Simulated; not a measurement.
## Zr3Cu4Si2: reading a single point

```yaml
crystal:
  lattice:
    - [3.17887, 5.50596, 0.00000]
    - [-3.17887, 5.50596, 0.00000]
    - [0.00000, 0.00000, 3.97109]
  atoms:
    - { symbol: Cu, position: [0.00000, 0.00000, 0.50000] }
    - { symbol: Cu, position: [0.24900, 0.75100, 0.00000] }
    - { symbol: Cu, position: [0.75100, 0.00000, 0.00000] }
    - { symbol: Cu, position: [0.00000, 0.24900, 0.00000] }
    - { symbol: Si, position: [0.33330, 0.33340, 0.00000] }
    - { symbol: Si, position: [0.66670, 0.66660, 0.00000] }
    - { symbol: Zr, position: [0.58000, 0.42000, 0.50000] }
    - { symbol: Zr, position: [0.42000, 0.00000, 0.50000] }
    - { symbol: Zr, position: [0.00000, 0.58000, 0.50000] }
```

Single point with r2SCAN, no spin polarisation. Cutoff 500 eV, PAW datasets, 6×6×9 Γ-centred k mesh, fermi-dirac filling (width 0.1 eV).

(1) Where is the largest force?

(2) Is the cell too large or too small?

(3) Metal or insulator?

(4) Is it stable against the elements?

Origin: a database entry at a rescaled volume.

Results:

(1) The largest is on Zr7 (and as large on other atoms): 0.52 eV/Å, components (0.52, 0.00, 0.00). It makes 0° with the line to a nearest neighbour, Cu1 at 2.67 Å, pointing towards it.

(2) The pressure is -0.2 GPa (compression positive), so with the atoms held at these fractions the cell is close to zero pressure. The principal stresses -0.7, -0.7, 0.8 GPa differ, so its shape would change too.

(3) It is a metal, with about 2.8 states/eV a cell as the mean within 0.25 eV of the Fermi level, mostly Zr d (64 %) and Cu d (13 %).

(4) -0.56 eV an atom against the elements' usual phases (free molecules for gases, crystals otherwise, with no correction for O₂ or N₂), so it is bound against them; other compounds may still compete. Relaxing would lower it.

Timing: the run behind this (9 atoms in its input) took 3.5 min on one thread (processor not recorded). The program was a development build.
